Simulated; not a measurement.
Starting structure of a cell relaxation (symmetry kept):

```cif
data_structure
_symmetry_space_group_name_H-M 'P 1'
_symmetry_Int_Tables_number 1
_cell_length_a 7.7706
_cell_length_b 7.7706
_cell_length_c 7.7706
_cell_angle_alpha 146.536
_cell_angle_beta 60.667
_cell_angle_gamma 130.968
_cell_volume 193.51
loop_
_atom_site_label
_atom_site_type_symbol
_atom_site_fract_x
_atom_site_fract_y
_atom_site_fract_z
_atom_site_occupancy
In1 In 0.40136 0.24005 0.16131 1
In2 In 0.07875 0.24005 0.83869 1
Te1 Te 0.67588 0.02343 0.65245 1
Te2 Te 0.97318 0.97318 0.00000 1
Te3 Te 0.37098 0.02343 0.34755 1
```

Method: DFT PBE, scalar-relativistic, plane waves, PAW.

Cutoff 420 eV; k points 10×10×10 on the computed 5-atom cell (Γ-centred); Gaussian smearing, width 0.01 eV; no spin polarisation.

Task: What does it relax to?

Result: The volume goes down by 0.47 Å³/atom to 38.23 Å³/atom, and the energy falls by 0.6 meV/atom. Final structure:
```cif
data_structure
_symmetry_space_group_name_H-M 'P 1'
_symmetry_Int_Tables_number 1
_cell_length_a 7.7522
_cell_length_b 7.7522
_cell_length_c 7.7522
_cell_angle_alpha 146.566
_cell_angle_beta 60.394
_cell_angle_gamma 131.263
_cell_volume 191.16
loop_
_atom_site_label
_atom_site_type_symbol
_atom_site_fract_x
_atom_site_fract_y
_atom_site_fract_z
_atom_site_occupancy
In1 In 0.39990 0.23948 0.16043 1
In2 In 0.07905 0.23948 0.83957 1
Te1 Te 0.67829 0.02719 0.65110 1
Te2 Te 0.96682 0.96682 0.00000 1
Te3 Te 0.37609 0.02719 0.34890 1
```

Course of the relaxation (steps run on the plane waves of an earlier cell, and the basis is chosen afresh near the end, so energy and pressure can step there; trial steps that raised the energy were taken back; energies are free energies):

| step | E − E_final (meV/atom) | largest force component (eV/Å) | P (GPa) | V (Å³/atom) |
| --- | --- | --- | --- | --- |
| 1 | 0.6 | 0.058 | 0.02 | 38.70 |
| 2 | 0.1 | 0.050 | -0.11 | 38.22 |
| 3 | -0.1 | 0.006 | -0.01 | 38.25 |
| 4 | -0.1 | 0.002 | 0.00 | 38.23 |
| 5 | 0.0 | 0.002 | 0.00 | 38.23 |

Run time: the PBE cell relaxation behind this (5 atoms in its input) took 11 min (wall time) on one thread (processor not recorded). The program was a development build.
